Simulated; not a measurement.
## TiOs: moving Ti off its site

TiOs, Pm-3m, a = 3.080 Å (as given, not relaxed at this level: 0.2 GPa). The structure is a COD entry; whether it is the stable form wasn't checked. The program: r2SCAN, PAW, 500 eV, Γ-centred 16×16×16 mesh on 2 atoms, Gaussian smearing 0.15 eV; no spin polarisation.

```yaml
crystal:
  lattice:
    - [3.08000, 0.00000, 0.00000]
    - [0.00000, 3.08000, 0.00000]
    - [0.00000, 0.00000, 3.08000]
  atoms:
    - { symbol: Ti, position: [0.50000, 0.50000, 0.50000] }
    - { symbol: Os, position: [0.00000, 0.00000, 0.00000] }
```

Atom 1 (Ti) moves by x along the unit vector (-0.577, -0.577, -0.577), with its periodic images; all else is held. y is the free energy of the cell over the start, F the force along the path summed over the moved atoms. Symmetry makes y even in x.

| x (Å) | y (meV) | F (eV/Å) |
| --- | --- | --- |
| -0.1000 | 37.91 | 0.77 |
| -0.0500 | 9.41 | 0.38 |
| 0.0000 | 0.00 | 0.00 |
| 0.0125 | 0.59 | -0.09 |
| 0.0250 | ? | ? |
| 0.0375 | 5.29 | -0.28 |
| 0.0625 | 14.72 | -0.47 |
| 0.0750 | 21.24 | -0.57 |
| 0.0875 | 28.96 | -0.67 |

**Question.** Fit y = c2 x² + c4 x⁴ to the energies of the other rows, give the force constant, and predict energy and force of the missing row.

**Answer.** Least squares on the rows shown. y = 3755.3 x² + 3568.5 x⁴. The force constant is 2 c2 = 7.51 eV/Å² (for all images moving together, not for a lone atom). With two atoms in a cubic cell this is the optical mode at Γ (in a metal it hangs on mesh and smearing): ω = 521.5 √(2 c2/μ) = 231 cm⁻¹ for μ = 38.24 u. The force −dy/dx at the missing row is -0.19 eV/Å (computed -0.19). At x = 0.0250 the fit asked for gives 2.35 meV. The run gave 2.35 meV, the same to the digits shown.

Spin–orbit coupling is left out, which can shift energies with elements as heavy as these.

Timing: 9 of the runs behind this (r2SCAN single point; inputs of 2 atoms) needed 13 to 63 s of wall time each (median 46 s), on one thread of Arm Neoverse V1. Launch command: `dft run input.yaml --threads 1 --pin off --max-ram 2560MiB --backend cpu --events-out ev --progress --plain --runs-dir out`. The hosts were shared with other jobs. The program was a development build.
